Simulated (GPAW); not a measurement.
# SiC (P6_3mc) in GPAW: settings compared

One crystal, SiC, is run at these levels: revTPSS+D4, PBE, revPBE+D3, RPBE+D4; tasks: relaxation of cell and atoms, single point.

Everything below comes from runs of GPAW 26.7.0. Logs are shortened: lines on timing, memory, paths and dates and some standing lists are left out, and cuts for length are marked. The log counts tension as positive stress, the text compression.

### 1 The structure

Symmetry: P6_3mc, No. 186, hexagonal system. Conventional cell: a = 3.076 Å, b = 3.076 Å, c = 10.071 Å, α = 90.00°, β = 90.00°, γ = 120.00°. Si (site symmetry 3m) has 4 C at 1.88 to 1.89 Å as nearest neighbours. Around Si (site symmetry 3m) lie 4 C at 1.88 to 1.89 Å. C (site symmetry 3m) has 4 Si at 1.88 to 1.89 Å as nearest neighbours. Around C (site symmetry 3m) lie 4 Si at 1.88 to 1.89 Å.

The cell is a database's computed one.

### 2 Relaxation of cell and atoms, revTPSS+D4

The input, run.py:

```python
from ase.calculators.mixing import SumCalculator
from ase.filters import FrechetCellFilter
from ase.io import read, write
from ase.optimize import LBFGS
from dftd4.ase import DFTD4
from gpaw import GPAW, PW

atoms = read('SiC.cif')

calc = GPAW(mode=PW(800),
            xc='MGGA_X_REVTPSS+MGGA_C_REVTPSS',
            kpts={'size': (6, 6, 2), 'gamma': True},
            occupations={'name': 'fermi-dirac', 'width': 0.05},
            nbands=32,
            convergence={'density': 1e-05, 'energy': 1e-05},
            eigensolver='davidson',
            maxiter=150,
            txt='gpaw.txt')
atoms.calc = SumCalculator([calc, DFTD4(method='revtpss')])
opt = LBFGS(FrechetCellFilter(atoms), trajectory='relax.traj', logfile='-')
done = opt.run(fmax=0.02, steps=100)
calc.write('gs.gpw')
write('result.traj', atoms)
print('Converged:', done)
print('Cell:', atoms.cell.cellpar().round(4))
print('Volume:', round(atoms.get_volume(), 4))
print(atoms.get_scaled_positions().round(5))
```

The input, SiC.cif:

```cif
data_SiC
_cell_length_a 3.07569415
_cell_length_b 3.07569415
_cell_length_c 10.07064648
_cell_angle_alpha 90.00000000
_cell_angle_beta 90.00000000
_cell_angle_gamma 120.00000000
_space_group_name_H-M_alt 'P1'
_space_group_name_Hall 'P 1'
_space_group_IT_number 1
loop_
_space_group_symop_operation_xyz
'x,y,z'
loop_
_atom_site_label
_atom_site_type_symbol
_atom_site_symmetry_multiplicity
_atom_site_Wyckoff_symbol
_atom_site_fract_x
_atom_site_fract_y
_atom_site_fract_z
_atom_site_occupancy
Si1 Si 1 a 0.0000000000 0.0000000000 0.1878943800 1
Si2 Si 1 a 0.0000000000 0.0000000000 0.6878943800 1
Si3 Si 1 a 0.3333333333 0.6666666667 0.4378419800 1
Si4 Si 1 a 0.6666666667 0.3333333333 0.9378419800 1
C1 C 1 a 0.0000000000 0.0000000000 0.0004600500 1
C2 C 1 a 0.0000000000 0.0000000000 0.5004600500 1
C3 C 1 a 0.3333333333 0.6666666667 0.2498025900 1
C4 C 1 a 0.6666666667 0.3333333333 0.7498025900 1
```

Potentials or basis: GPAW PAW data sets (gpaw-data 1.2.1), pw.

Started as:

```
$ OMP_NUM_THREADS=1 python run.py
```

gpaw.txt:

```text
__  _  _
 | _ |_)|_||  |
 |__||  | ||/\| - 26.7.0

Input parameters:
  mode=PW(ecut=800.0),
  convergence={'density': 1e-05, 'energy': 1e-05},
  eigensolver=Davidson(niter=2),
  kpts=MonkhorstPack(size=(6, 6, 2), gamma=True),
  maxiter=150,
  nbands=32,
  occupations=Occupations(name='fermi-dirac', width=0.05),
  xc=XC(name='MGGA_X_REVTPSS+MGGA_C_REVTPSS')

Diagonalizing LCAO Hamiltonian
Converting LCAO to pw mode

            Si

            C
       Si

         Si
       C

         C

       Si

       C

Atoms  # Å, Bohr magnetons
|   | symbol |         x |        y |        z |    initial magnetic moments |
|---|--------|-----------|----------|----------|-----------------------------|
| 0 |     Si |  0.000000 | 0.000000 | 1.892218 | ( 0.0000,  0.0000,  0.0000) |
| 1 |     Si |  0.000000 | 0.000000 | 6.927541 | ( 0.0000,  0.0000,  0.0000) |
| 2 |     Si | -0.000000 | 1.775753 | 4.409352 | ( 0.0000,  0.0000,  0.0000) |
| 3 |     Si |  1.537847 | 0.887876 | 9.444675 | ( 0.0000,  0.0000,  0.0000) |
| 4 |      C |  0.000000 | 0.000000 | 0.004633 | ( 0.0000,  0.0000,  0.0000) |
| 5 |      C |  0.000000 | 0.000000 | 5.039956 | ( 0.0000,  0.0000,  0.0000) |
| 6 |      C | -0.000000 | 1.775753 | 2.515674 | ( 0.0000,  0.0000,  0.0000) |
| 7 |      C |  1.537847 | 0.887876 | 7.550997 | ( 0.0000,  0.0000,  0.0000) |

Unit cell  # Å
| periodic |         x |        y |         z |   lengths |     angles |
|----------|-----------|----------|-----------|-----------|------------|
|      yes |  3.075694 | 0.000000 |  0.000000 |  3.075694 |  90.000000 |
|      yes | -1.537847 | 2.663629 |  0.000000 |  3.075694 |  90.000000 |
|      yes |  0.000000 | 0.000000 | 10.070646 | 10.070646 | 120.000000 |

Number of symmetries: 6
Symmetry operations  # r_c * U_cc + t_c -> r_c
|   | kind |            matrix            |
|---|------|------------------------------|
| 0 |  σ   |  1, 1, 0,  0,-1, 0,  0, 0, 1 |
| 1 |  E   |  1, 0, 0,  0, 1, 0,  0, 0, 1 |
| 2 |  C3  |  0, 1, 0, -1,-1, 0,  0, 0, 1 |
| 3 |  σ   |  0,-1, 0, -1, 0, 0,  0, 0, 1 |
| 4 |  σ   | -1, 0, 0,  1, 1, 0,  0, 0, 1 |
| 5 |  C3  | -1,-1, 0,  1, 0, 0,  0, 0, 1 |

BZ-sampling:
  Number of BZ points: 72
  Number of IBZ points: 14

  Monkhorst-Pack size: [6, 6, 2]
  Monkhorst-Pack shift: [0.08333333333333333, 0.08333333333333333, 0.25]
[... 118 lines left out ...]
convergence criteria:
- Maximum integral of absolute [dens]ity change: 1e-05 electrons / valence electron
- Maximum [total energy] change in last 3 cyles: 1e-05 eV / valence electron
- Maximum integral of absolute [eigenst]ate change: 4e-08 eV^2 / valence electron
maximum number of iterations: 150

SCF iterations
|iter     | |      energy | eigst |  dens |
|---------|-|-------------|-------|-------|
|iter:   1| |  253.566965 | +3.23 |       |
|iter:   2| |  -75.406835 | +0.37 | -0.97 |
|iter:   3| |-55313.650905 | +3.71 | -0.58 |
|iter:   4| |    5.005670 | +2.67 | +1.11 |
|iter:   5| |  -37.159110 | +1.58 | -0.17 |
|iter:   6| |  -69.118373 | +0.22 | -0.94 |
|iter:   7| |  -70.537926 | -1.92 | -1.33 |
|iter:   8| |  -70.111286 | -1.87 | -1.12 |
|iter:   9| |  -70.076889 | -2.00 | -1.46 |
|iter:  10| |  -70.079429 | -4.14 | -2.36 |
|iter:  11| |  -70.079973 | -5.11 | -2.68 |
|iter:  12| |  -70.080144 | -5.74 | -2.88 |
|iter:  13| |  -70.079883c| -4.68 | -2.78 |
|iter:  14| |  -70.079902c| -6.41 | -3.73 |
|iter:  15| |  -70.079902c| -7.62c| -4.16 |
|iter:  16| |  -70.079902c| -8.21c| -4.62 |
|iter:  17| |  -70.079902c| -9.75c| -5.51c|
[... 57 lines left out ...]
Forces  # eV/Ang
|        x |        y |        z |
|----------|----------|----------|
|  0.00000 | -0.00000 | -0.00057 |  # Si   0
| -0.00000 |  0.00000 | -0.00057 |  # Si   1
| -0.00000 |  0.00000 | -0.00188 |  # Si   2
|  0.00000 | -0.00000 | -0.00188 |  # Si   3
| -0.00000 |  0.00000 |  0.00291 |  # C    4
|  0.00000 | -0.00000 |  0.00291 |  # C    5
| -0.00000 | -0.00000 | -0.00051 |  # C    6
| -0.00000 |  0.00000 | -0.00051 |  # C    7

Diagonalizing LCAO Hamiltonian
Converting LCAO to pw mode

            Si

            C
       Si

         Si
       C

         C

       Si

       C

Atoms  # Å, Bohr magnetons
|   | symbol |         x |         y |        z |    initial magnetic moments |
|---|--------|-----------|-----------|----------|-----------------------------|
| 0 |     Si | -0.000000 |  0.000000 | 1.891666 | ( 0.0000,  0.0000,  0.0000) |
| 1 |     Si |  0.000000 | -0.000000 | 6.925485 | ( 0.0000,  0.0000,  0.0000) |
| 2 |     Si | -0.000000 |  1.775242 | 4.408033 | ( 0.0000,  0.0000,  0.0000) |
| 3 |     Si |  1.537405 |  0.887621 | 9.441852 | ( 0.0000,  0.0000,  0.0000) |
| 4 |      C |  0.000000 | -0.000000 | 0.004657 | ( 0.0000,  0.0000,  0.0000) |
| 5 |      C | -0.000000 |  0.000000 | 5.038476 | ( 0.0000,  0.0000,  0.0000) |
| 6 |      C | -0.000000 |  1.775242 | 2.514883 | ( 0.0000,  0.0000,  0.0000) |
| 7 |      C |  1.537405 |  0.887621 | 7.548702 | ( 0.0000,  0.0000,  0.0000) |

Unit cell  # Å
| periodic |         x |         y |         z |   lengths |     angles |
|----------|-----------|-----------|-----------|-----------|------------|
|      yes |  3.074810 | -0.000000 |  0.000000 |  3.074810 |  90.000000 |
|      yes | -1.537405 |  2.662864 |  0.000000 |  3.074810 |  90.000000 |
|      yes |  0.000000 |  0.000000 | 10.067638 | 10.067638 | 120.000001 |

Number of symmetries: 2
Symmetry operations  # r_c * U_cc + t_c -> r_c
|   | kind |            matrix            |
|---|------|------------------------------|
| 0 |  E   |  1, 0, 0,  0, 1, 0,  0, 0, 1 |
| 1 |  σ   |  0,-1, 0, -1, 0, 0,  0, 0, 1 |
[... 125 lines left out ...]
convergence criteria:
- Maximum integral of absolute [dens]ity change: 1e-05 electrons / valence electron
- Maximum [total energy] change in last 3 cyles: 1e-05 eV / valence electron
- Maximum integral of absolute [eigenst]ate change: 4e-08 eV^2 / valence electron
maximum number of iterations: 150

SCF iterations
|iter     | |      energy | eigst |  dens |
|---------|-|-------------|-------|-------|
|iter:   1| |  255.562476 | +3.26 |       |
|iter:   2| |  -75.409304 | +0.37 | -0.96 |
|iter:   3| |-44888.938891 | +3.61 | -0.58 |
|iter:   4| |    0.771176 | +2.65 | +1.07 |
|iter:   5| |  -34.971003 | +1.59 | -0.15 |
|iter:   6| |  -68.903744 | +0.40 | -0.88 |
|iter:   7| |  -70.432139 | -1.65 | -1.67 |
|iter:   8| |  -70.154646 | -2.39 | -1.23 |
|iter:   9| |  -70.072315 | -2.03 | -1.43 |
|iter:  10| |  -70.078316 | -3.73 | -2.06 |
|iter:  11| |  -70.078949 | -3.85 | -2.40 |
|iter:  12| |  -70.078868 | -4.44 | -2.78 |
|iter:  13| |  -70.078768c| -5.25 | -3.00 |
|iter:  14| |  -70.078772c| -6.29 | -3.68 |
|iter:  15| |  -70.078773c| -8.12c| -4.56 |
|iter:  16| |  -70.078773c| -8.88c| -5.01c|
[... 57 lines left out ...]
Forces  # eV/Ang
|        x |        y |        z |
|----------|----------|----------|
| -0.00012 |  0.00007 | -0.00092 |  # Si   0
|  0.00012 | -0.00007 | -0.00062 |  # Si   1
|  0.00008 | -0.00005 | -0.00214 |  # Si   2
| -0.00008 |  0.00005 | -0.00203 |  # Si   3
|  0.00011 | -0.00006 |  0.00213 |  # C    4
| -0.00011 |  0.00006 |  0.00204 |  # C    5
|  0.00020 | -0.00012 |  0.00075 |  # C    6
| -0.00020 |  0.00012 |  0.00077 |  # C    7

Interpolating wave functions to new cell

            Si

            C
       Si

       C Si

         C

       Si

       C

Atoms  # Å, Bohr magnetons
|   | symbol |         x |         y |        z |    initial magnetic moments |
|---|--------|-----------|-----------|----------|-----------------------------|
| 0 |     Si | -0.000022 |  0.000013 | 1.884981 | ( 0.0000,  0.0000,  0.0000) |
| 1 |     Si |  0.000022 | -0.000013 | 6.900763 | ( 0.0000,  0.0000,  0.0000) |
| 2 |     Si |  0.000014 |  1.769108 | 4.392126 | ( 0.0000,  0.0000,  0.0000) |
| 3 |     Si |  1.532086 |  0.884566 | 9.407873 | ( 0.0000,  0.0000,  0.0000) |
| 4 |      C |  0.000020 | -0.000012 | 0.004830 | ( 0.0000,  0.0000,  0.0000) |
| 5 |      C | -0.000020 |  0.000012 | 5.020541 | ( 0.0000,  0.0000,  0.0000) |
| 6 |      C |  0.000036 |  1.769095 | 2.505572 | ( 0.0000,  0.0000,  0.0000) |
| 7 |      C |  1.532063 |  0.884579 | 7.521303 | ( 0.0000,  0.0000,  0.0000) |

Unit cell  # Å
| periodic |         x |         y |         z |   lengths |     angles |
|----------|-----------|-----------|-----------|-----------|------------|
|      yes |  3.064204 | -0.000003 | -0.000000 |  3.064204 |  90.000000 |
|      yes | -1.532104 |  2.653677 |  0.000000 |  3.064204 |  90.000000 |
|      yes | -0.000000 |  0.000000 | 10.031454 | 10.031454 | 120.000101 |

Number of symmetries: 2
Symmetry operations  # r_c * U_cc + t_c -> r_c
|   | kind |            matrix            |
|---|------|------------------------------|
| 0 |  E   |  1, 0, 0,  0, 1, 0,  0, 0, 1 |
| 1 |  σ   |  0,-1, 0, -1, 0, 0,  0, 0, 1 |
[... 125 lines left out ...]
convergence criteria:
- Maximum integral of absolute [dens]ity change: 1e-05 electrons / valence electron
- Maximum [total energy] change in last 3 cyles: 1e-05 eV / valence electron
- Maximum integral of absolute [eigenst]ate change: 4e-08 eV^2 / valence electron
maximum number of iterations: 150

SCF iterations
|iter     | |      energy | eigst |  dens |
|---------|-|-------------|-------|-------|
|iter:   1| | -298.788361 |       |       |
|iter:   2| |  -69.917596 | -0.06 | -0.99 |
|iter:   3| |  -70.069419 | -1.74 | -1.86 |
|iter:   4| |  -70.068504 | -3.23 | -1.93 |
|iter:   5| |  -70.061693 | -3.76 | -1.96 |
|iter:   6| |  -70.058530 | -3.64 | -2.13 |
|iter:   7| |  -70.058590 | -4.76 | -2.45 |
|iter:   8| |  -70.058541c| -5.30 | -2.59 |
|iter:   9| |  -70.058578c| -6.35 | -2.92 |
|iter:  10| |  -70.058559c| -6.23 | -2.91 |
|iter:  11| |  -70.058496c| -6.37 | -2.91 |
|iter:  12| |  -70.058427c| -5.35 | -3.02 |
|iter:  13| |  -70.058428c| -6.25 | -3.59 |
|iter:  14| |  -70.058429c| -7.78c| -4.25 |
|iter:  15| |  -70.058429c| -8.60c| -4.70 |
|iter:  16| |  -70.058429c| -9.71c| -5.46c|
[... 57 lines left out ...]
Forces  # eV/Ang
|        x |        y |        z |
|----------|----------|----------|
|  0.00105 | -0.00061 | -0.00160 |  # Si   0
| -0.00106 |  0.00061 | -0.00396 |  # Si   1
| -0.00052 |  0.00030 | -0.00213 |  # Si   2
|  0.00052 | -0.00030 | -0.00225 |  # Si   3
| -0.00061 |  0.00035 | -0.00499 |  # C    4
|  0.00061 | -0.00035 | -0.00409 |  # C    5
| -0.00093 |  0.00054 |  0.00913 |  # C    6
|  0.00093 | -0.00054 |  0.00992 |  # C    7

# Writing to gs.gpw (mode='')
```

Wall time 7.6 min (1 thread of Intel Xeon Platinum 8488C (Sapphire Rapids), shared host); peak memory 0.47 GiB.

What came out:

* Free energy: -72.9582 eV
* Relaxed volume: 10.20 Å³/atom
* Relaxed cell: a = 3.064 Å, b = 3.064 Å, c = 10.031 Å, α = 90.00°, β = 90.00°, γ = 120.00°
* Space group after relaxing (to 0.05 Å): P6_3mc (No. 186)
* Energy gained by relaxing: 0.8 meV/atom
* Ionic steps: 3
* Pressure after relaxing: 0.0 GPa
* Largest force after relaxing: 0.008 eV/Å
* Band gap on the k mesh: 2.10 eV, indirect (least direct gap 3.23 eV)
* Dispersion energy per atom: -0.362 eV

Forces on the atoms (eV/Å):
```
Si   0.001 -0.001  0.000
Si  -0.001  0.001 -0.002
Si  -0.001  0.000  0.000
Si   0.001  0.000 -0.001
C   -0.001  0.000 -0.006
C    0.001  0.000 -0.005
C   -0.001  0.001  0.007
C    0.001 -0.001  0.008
```

Step by step:
| step | energy change (eV) | largest force (eV/Å) | pressure (GPa) | volume (Å³) |
| --- | --- | --- | --- | --- |
| 1 | 0.0000 | 0.0027 | -2.53 | 82.50 |
| 2 | -0.0010 | 0.0015 | -2.34 | 82.43 |
| 3 | -0.0063 | 0.0079 | 0.03 | 81.57 |

Final structure:
```yaml
crystal:
  lattice:
    - [3.06420, 0.00000, 0.00000]
    - [-1.53210, 2.65368, 0.00000]
    - [0.00000, 0.00000, 10.03145]
  atoms:
    - { symbol: Si, position: [0.00000, 0.00000, 0.18791] }
    - { symbol: Si, position: [0.00000, 0.00000, 0.68791] }
    - { symbol: Si, position: [0.33334, 0.66666, 0.43784] }
    - { symbol: Si, position: [0.66666, 0.33334, 0.93784] }
    - { symbol: C, position: [0.00000, 0.00000, 0.00048] }
    - { symbol: C, position: [0.00000, 0.00000, 0.50048] }
    - { symbol: C, position: [0.33334, 0.66666, 0.24977] }
    - { symbol: C, position: [0.66666, 0.33334, 0.74977] }
```

Levels at points of the mesh, in eV from the valence-band top:
```
           k point  band 14  band 15  band 16  band 17  band 18  band 19
(0.00, 0.00, 0.00)    -0.05     0.00     0.00     5.29     5.90     6.45
(0.00, 0.00, 0.50)    -0.21    -0.21    -0.21     5.51     5.51     6.96
(0.50, 0.00, 0.00)    -2.26    -1.60    -1.13     2.10     2.27     4.25
(0.50, 0.00, 0.50)    -2.57    -1.57    -1.57     2.56     2.56     4.23
(0.50, 0.50, 0.00)    -2.26    -1.60    -1.13     2.10     2.27     4.25
(0.50, 0.50, 0.50)    -2.57    -1.57    -1.57     2.56     2.56     4.23
```

Caveat: the k mesh is coarse; the real-space grid changes only in steps as the cell moves; the PAW data sets were made with another functional, which shifts forces and pressure a little.

### 3 Single point, PBE

The input, run.py:

```python
from ase.dft.bandgap import bandgap
from ase.io import read, write
from ase.units import GPa
from gpaw import GPAW, PW

atoms = read('SiC.cif')

calc = GPAW(mode=PW(800),
            xc='PBE',
            kpts={'size': (5, 5, 2), 'gamma': True},
            occupations={'name': 'fermi-dirac', 'width': 0.05},
            nbands=32,
            convergence={'density': 1e-05, 'energy': 1e-05},
            maxiter=60,
            txt='gpaw.txt')
atoms.calc = calc
energy = atoms.get_potential_energy()
forces = atoms.get_forces()
stress = atoms.get_stress()
calc.write('gs.gpw')
write('result.traj', atoms)
print(f'Energy: {energy:.6f} eV')
print('Forces (eV/A):')
print(forces.round(4))
print('Stress (GPa):', (stress / GPa).round(3))
print('Fermi level:', round(calc.get_fermi_level(), 4), 'eV')
print(f'Gap: {bandgap(calc)[0]:.4f} eV, direct: {bandgap(calc, direct=True)[0]:.4f} eV')
```

SiC.cif is that of step 2.

Potentials or basis: GPAW PAW data sets (gpaw-data 1.2.1), pw.

Started as:

```
$ OMP_NUM_THREADS=1 python run.py
```

Wall time 28 s (1 thread of Intel Xeon Platinum 8375C at 2.90GHz (Ice Lake), shared host); peak memory 0.22 GiB.

The run converged. Its results:

| Property | Result |
| --- | --- |
| Free energy | -59.8462 eV |
| Pressure | 5.2 GPa |
| Largest force | 0.012 eV/Å |
| Band gap on the k mesh | 2.55 eV, indirect (least direct gap 3.57 eV) |

Forces on the atoms (eV/Å):
```
Si   0.000  0.000  0.012
Si   0.000  0.000  0.012
Si   0.000  0.000  0.008
Si   0.000  0.000  0.008
C    0.000  0.000 -0.010
C    0.000  0.000 -0.010
C    0.000  0.000 -0.009
C    0.000  0.000 -0.009
```

Stress tensor (GPa, compression positive):
```
5.40 0.00 0.00
0.00 5.40 0.00
0.00 0.00 4.88
```

Levels at points of the mesh, in eV from the valence-band top:
| k point | band 12 | band 13 | band 14 | band 15 | band 16 | band 17 | band 18 | band 19 | band 20 | band 21 |
| --- | --- | --- | --- | --- | --- | --- | --- | --- | --- | --- |
| (0.00, 0.00, 0.00) | -0.59 | -0.59 | -0.05 | 0.00 | 0.00 | 5.11 | 5.69 | 6.33 | 6.34 | 6.97 |
| (0.00, 0.00, 0.50) | -1.05 | -0.21 | -0.21 | -0.21 | -0.21 | 5.32 | 5.32 | 6.79 | 6.79 | 7.06 |

Caveat: the k mesh is coarse (spacing up to 0.47 Å⁻¹), so the values aren't converged; an odd mesh through Γ misses points on the zone boundary, where band edges often lie.

### 4 Relaxation of cell and atoms, revPBE+D3

The input, run.py:

```python
from ase.calculators.mixing import SumCalculator
from ase.filters import FrechetCellFilter
from ase.io import read, write
from ase.optimize import BFGS
from dftd3.ase import DFTD3
from gpaw import GPAW, PW

atoms = read('SiC.xyz')

calc = GPAW(mode=PW(800),
            xc='revPBE',
            kpts={'size': (6, 6, 2), 'gamma': True},
            occupations={'name': 'fermi-dirac', 'width': 0.05},
            nbands=32,
            convergence={'density': 1e-05, 'energy': 1e-05},
            maxiter=150,
            txt='gpaw.txt')
atoms.calc = SumCalculator([calc, DFTD3(method='revpbe', damping='d3zero')])
opt = BFGS(FrechetCellFilter(atoms), trajectory='relax.traj', logfile='-')
done = opt.run(fmax=0.05, steps=100)
calc.write('gs.gpw')
write('result.traj', atoms)
print('Converged:', done)
print('Cell:', atoms.cell.cellpar().round(4))
print('Volume:', round(atoms.get_volume(), 4))
print(atoms.get_scaled_positions().round(5))
```

The input, SiC.xyz:

```xyz
8
Lattice="3.0756941497 0.0000000000 0.0000000000 -1.5378470748 2.6636292679 0.0000000000 0.0000000000 0.0000000000 10.0706464800" Properties=species:S:1:pos:R:3 pbc="T T T"
Si     0.0000000000      0.0000000000      1.8922178766
Si     0.0000000000      0.0000000000      6.9275411166
Si    -0.0000000001      1.7757528454      4.4093517947
Si     1.5378470750      0.8878764225      9.4446750347
C      0.0000000000      0.0000000000      0.0046330009
C      0.0000000000      0.0000000000      5.0399562409
C     -0.0000000001      1.7757528454      2.5156735737
C      1.5378470750      0.8878764225      7.5509968137
```

Potentials or basis: the program's PAW data sets (release 1.2.1) made for this functional, pw.

Started as:

```
$ OMP_NUM_THREADS=1 python run.py
```

Run time: 55 s. Hardware: 1 thread of Intel Xeon 6975P-C (Granite Rapids), shared host; peak memory 0.27 GiB.

Results (log left out):

| Quantity | Value |
| --- | --- |
| Free energy | -59.4136 eV |
| Relaxed volume | 10.48 Å³/atom |
| Relaxed cell | a = 3.093 Å, b = 3.093 Å, c = 10.122 Å, α = 90.00°, β = 90.00°, γ = 120.00° |
| Space group after relaxing (to 0.05 Å) | P6_3mc (No. 186) |
| Energy gained by relaxing | 2.3 meV/atom |
| Ionic steps | 3 |
| Pressure after relaxing | 0.1 GPa |
| Largest force after relaxing | 0.047 eV/Å |
| Band gap on the k mesh | 2.23 eV, indirect (least direct gap 3.35 eV) |
| Dispersion energy per atom | -0.274 eV |

Forces on the atoms (eV/Å):
```
Si   0.000  0.000 -0.047
Si   0.000  0.000 -0.047
Si   0.000  0.000  0.017
Si   0.000  0.000  0.017
C    0.000  0.000  0.045
C    0.000  0.000  0.045
C    0.000  0.000 -0.015
C    0.000  0.000 -0.015
```

Stress tensor (GPa, compression positive):
```
0.17 0.00 0.00
0.00 0.17 0.00
0.00 0.00 0.04
```

The path:
```tsv
step	energy change (eV)	largest force (eV/Å)	pressure (GPa)	volume (Å³)
1	0.0000	0.0183	3.83	82.50
2	-0.0027	0.0095	3.52	82.61
3	-0.0186	0.0473	0.13	83.86
```

Final structure:
```
Si C
1.0
     3.09298    0.00000    0.00000
    -1.54649    2.67860    0.00000
     0.00000    0.00000   10.12219
Si C
4 4
Cartesian
  0.0000 0.0000 1.9037
  0.0000 0.0000 6.9648
  0.0000 1.7857 4.4316
  1.5465 0.8929 9.4927
  0.0000 0.0000 0.0027
  0.0000 0.0000 5.0638
  0.0000 1.7857 2.5291
  1.5465 0.8929 7.5902
```

Levels at points of the mesh, in eV from the valence-band top:
```
           k point  band 14  band 15  band 16  band 17  band 18  band 19
(0.00, 0.00, 0.00)    -0.04     0.00     0.00     4.99     5.57     6.16
(0.00, 0.00, 0.50)    -0.21    -0.21    -0.21     5.20     5.20     6.65
(0.50, 0.50, 0.00)    -2.19    -1.56    -1.12     2.23     2.35     4.20
(0.50, 0.50, 0.50)    -2.47    -1.55    -1.55     2.64     2.64     4.19
```

Caveat: the k mesh is coarse; the real-space grid changes only in steps as the cell moves. A hybrid or GW would open this gap; revPBE tends to underestimate it.

[end of part 1 of 2]
